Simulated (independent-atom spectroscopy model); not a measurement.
Simulated microprobe data: single-scattering Monte Carlo (8000 tracks, Dirac elastic cross sections, Joy-Luo stopping), k-ratios against notional pure-element standards, absorption on the way out, no fluorescence or Coster-Kronig feeding. H to Be give no line.

Task: At 15 keV and take-off angle 52.5° a compound of density 7.888 g/cm³ gives the k-ratios Cu Kα 0.270, Ag Lα 0.398, Se Lα 0.215. It holds only these elements. What is its simplest formula?

Result: The composition follows by iterating the matrix correction: CuAgSe, with mass fractions Cu 25.4 %, Ag 43.1 %, Se 31.5 %. The matrix corrections, mass fraction over k-ratio, are Cu 0.94, Ag 1.08, Se 1.47; the escaping fractions of the generated X-rays are Cu 0.98, Ag 0.86, Se 0.54.

Run: 0.41 s of CPU time on 1 thread of Intel(R) Xeon(R) Processor @ 2.60GHz (shared host), peak memory 0.87 GiB. The time includes the standards where they had not yet been cached.
